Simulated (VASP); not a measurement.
GaS, 4 atoms in the cell. The structure is trigonal, space group R-3m (No. 166). Conventional cell: a = 3.604 Å, b = 3.604 Å, c = 23.968 Å, α = 90.00°, β = 90.00°, γ = 120.00°. Ga (site symmetry 3m) is surrounded by 3 S at 2.34 Å and 1 Ga at 2.44 Å. Around S (site symmetry 3m) lie 3 Ga at 2.34 Å. Measurements of this composition are mostly on another form, of space group No. 194.

| Quantity | Value |
| --- | --- |
| Program | VASP 6.6.1 |
| Task | band structure |
| Functional | LDA |
| Potentials or basis | VASP PAW LDA potentials, release 64 (Ga_d, S) |
| Cutoff | 520 eV |
| k mesh | 6 × 6 × 6 |
| Occupations | gaussian, width 0.02 eV |
| Spin | spin-orbit coupling, no magnetisation |
| Ladder | free |
| Further INCAR settings | ALGO = Fast; EDIFF = 1e-06 |

Potentials or basis: VASP PAW LDA potentials, release 64 (Ga_d, S).

Run with:

```console
$ cat potpaw_LDA.64/Ga_d/POTCAR potpaw_LDA.64/S/POTCAR > POTCAR
$ mpirun -np 2 vasp_ncl > vasp.out
```

Hardware: 2 MPI ranks on Intel(R) Xeon(R) 6975P-C (Granite Rapids) (shared host).

Q: How long does it take, and how much memory?

A: Run time: 26 min on 2 MPI ranks on Intel(R) Xeon(R) 6975P-C (Granite Rapids), with other jobs on the host, peak memory 1.2 GiB a rank. Counts: scf iterations 46, k points 32.
